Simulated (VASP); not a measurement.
# CaS: band structure

CaS, Fm-3m (no. 225), 2 atoms in the cell. LAK; PAW potentials Ca_sv, S (PBE set).

What the run is for: bands; k points a path segment: 32; Route: KPOINTS_OPT.

## Input

INCAR:
```
SYSTEM = CaS
ALGO = Normal ; EDIFF = 1E-7
EFERMI = MIDGAP ; ENCUT = 520
GGA_COMPAT = .FALSE. ; ISMEAR = 0
LASPH = .TRUE. ; LCHARG = .FALSE.
LMIXTAU = .TRUE. ; LREAL = .FALSE.
LWAVE = .FALSE. ; METAGGA = LAK
NBANDS = 30 ; NELM = 120
PREC = Accurate ; SIGMA = 0.03
```

KPOINTS:
```
Automatic mesh
0
Gamma
  8 8 8
  0 0 0
```

KPOINTS_OPT:
```
path GXWKGLUWLK,UX
32
line-mode
reciprocal
 0.0000000000  0.0000000000  0.0000000000  G
 0.5000000000  0.0000000000  0.5000000000  X

 0.5000000000  0.0000000000  0.5000000000  X
 0.5000000000  0.2500000000  0.7500000000  W

 0.5000000000  0.2500000000  0.7500000000  W
 0.3750000000  0.3750000000  0.7500000000  K

 0.3750000000  0.3750000000  0.7500000000  K
 0.0000000000  0.0000000000  0.0000000000  G

 0.0000000000  0.0000000000  0.0000000000  G
 0.5000000000  0.5000000000  0.5000000000  L

 0.5000000000  0.5000000000  0.5000000000  L
 0.6250000000  0.2500000000  0.6250000000  U

 0.6250000000  0.2500000000  0.6250000000  U
 0.5000000000  0.2500000000  0.7500000000  W

 0.5000000000  0.2500000000  0.7500000000  W
 0.5000000000  0.5000000000  0.5000000000  L

 0.5000000000  0.5000000000  0.5000000000  L
 0.3750000000  0.3750000000  0.7500000000  K

 0.6250000000  0.2500000000  0.6250000000  U
 0.5000000000  0.0000000000  0.5000000000  X
```

POSCAR:
```
CaS
1.0
    0.0000000000      2.8430000000      2.8430000000
    2.8430000000      0.0000000000      2.8430000000
    2.8430000000      2.8430000000      0.0000000000
Ca S
1 1
Direct
    0.0000000000      0.0000000000      0.0000000000
    0.5000000000      0.5000000000      0.5000000000
```

Commands:
```
cat potpaw_PBE.64/Ca_sv/POTCAR potpaw_PBE.64/S/POTCAR > POTCAR
mpirun -np 1 vasp_std > vasp.out
```

## Result

- Smallest gap over path and mesh (eV): 3.090
- Fermi level (eV): 4.084

VASP 6.6.1 took 566 s on 1 core (Intel Xeon 6975P-C (Granite Rapids)), a shared host.
